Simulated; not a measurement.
## What DFT gives for CaSiSnO₅

```
Ca Sn Si O
1.0
    -7.19837    0.00000    0.00000
    -1.33153   -4.47161    3.07845
    -1.33153    4.47161    3.07845
Ca Sn Si O
2 2 2 10
Cartesian
  -6.7303 -3.0135 3.0785
  -3.1311 3.0135 3.0785
  -4.9307 0.0000 3.0785
  -1.3315 0.0000 3.0785
  -3.1311 -2.8481 3.0785
  -6.7303 2.8481 3.0785
  -3.1311 0.7700 3.0785
  -6.7303 -0.7700 3.0785
  -1.0986 0.6099 1.0787
  -5.1637 0.6099 5.0782
  -8.7628 -0.6099 5.0782
  -4.6978 -0.6099 1.0787
  -5.5636 1.8969 2.4049
  -7.8970 1.8969 3.7520
  -4.2978 -1.8969 3.7520
  -1.9645 -1.8969 2.4049
```

Level: r2SCAN, no spin polarisation; 500 eV; 4×5×5 Γ-centred mesh; fermi-dirac occupations (width 0.0157 eV); the program, fixed geometry.

- Stress: The pressure is -1.6 GPa (compression positive), so with the atoms held at these fractions the cell would first shrink.
- Band edges: Within 0.7 eV of the edges, the states project mainly on O p (97 %) below the gap and on Sn s (33 %), O s (24 %) and O p (17 %) above it.
- Charges: Bader charges in e: Ca +1.65, Si +3.31, Sn +2.65, O -1.57 to -1.33. In the mean Si gives up most and O takes most.
- Electronic structure: The gap on the k mesh is 4.18 eV; the mesh may miss the band edges, so the true gap of this level can be smaller.

Origin: a database entry at a rescaled volume. 

Time and hardware: the run behind this (16 atoms in its input) needed 3.1 min on one thread (processor not recorded). The program was a development build.
